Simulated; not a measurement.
Crystal: EuZn2P2.

```
Eu Zn P
1.0
     4.06419    0.00000    0.00000
    -2.03209    3.51969    0.00000
     0.00000    0.00000    6.91073
Eu Zn P
1 2 2
Direct
  0.00000 0.00000 0.00000
  0.33333 0.66667 0.63406
  0.66667 0.33333 0.36594
  0.33333 0.66667 0.27023
  0.66667 0.33333 0.72977
```

The cell is a database's computed one.

| Item | Value |
| --- | --- |
| Program | unnamed code |
| Task | relaxation of cell and atoms |
| Functional | PBEsol |
| Dispersion | D4 |
| Potentials or basis | built-in PAW |
| Cutoff | 420 eV (not typed: the program's choice for these potentials) |
| k mesh | 8 × 8 × 4 |
| Occupations | fermi-dirac, width 0.05 eV |
| Spin | collinear spin, ferromagnetic start |
| Starting moments | [7.0, 0.0, 0.0, 0.0, 0.0] μB |

At the start: volume 19.77 Å³/atom.

Problem. How do energy, volume and symmetry change on relaxing?

Solution. It ends after 6 steps and the volume is 18.40 Å³/atom (-6.9 %); space group P-3m1 (No. 164, to 0.05 Å); moment 6.99 μB per cell.

The path:
| step | energy change (eV) | largest force (eV/Å) | volume (Å³) |
| --- | --- | --- | --- |
| 1 | 0.0000 | 0.1383 | 98.86 |
| 2 | -0.1021 | 0.3695 | 91.08 |
| 3 | -0.1204 | 0.0387 | 92.11 |
| 4 | -0.1208 | 0.0145 | 92.03 |
| 5 | -0.1208 | 0.0034 | 92.01 |
| 6 | -0.1178 | 0.0031 | 92.01 |

Final structure:
```cif
data_structure
_symmetry_space_group_name_H-M 'P 1'
_symmetry_Int_Tables_number 1
_cell_length_a 3.9933
_cell_length_b 3.9933
_cell_length_c 6.6627
_cell_angle_alpha 90.000
_cell_angle_beta 90.000
_cell_angle_gamma 120.000
_cell_volume 92.01
loop_
_atom_site_label
_atom_site_type_symbol
_atom_site_fract_x
_atom_site_fract_y
_atom_site_fract_z
_atom_site_occupancy
Eu1 Eu 0.00000 0.00000 0.00000 1
Zn1 Zn 0.33333 0.66667 0.63626 1
Zn2 Zn 0.66667 0.33333 0.36374 1
P1 P 0.33333 0.66667 0.26417 1
P2 P 0.66667 0.33333 0.73583 1
```

Caveat: the plane-wave basis is chosen anew once the cell has moved, so the energies of steps on either side of that aren't comparable; a cell with one magnetic atom can't hold antiferromagnetic order, which such compounds often take; without U or exact exchange the f levels are misplaced, which can close gaps and shift moments and volumes; the PAW data sets come from PBE, with cores solved anew for the run's functional, which leaves a small shift of forces and pressure.

Cost: the PBEsol+D4 cell relaxation behind this (5 atoms in its input) took 1.8 min on 2 threads of Intel Xeon at 2.5 GHz (Skylake/Cascade Lake), with a peak memory of 0.57 GiB. Command: `dft run input.yaml --threads 2 --pin off --max-ram 5632MiB --backend cpu --events-out ev --progress --plain --runs-dir out`. The host was shared with other jobs. The program was a development build.
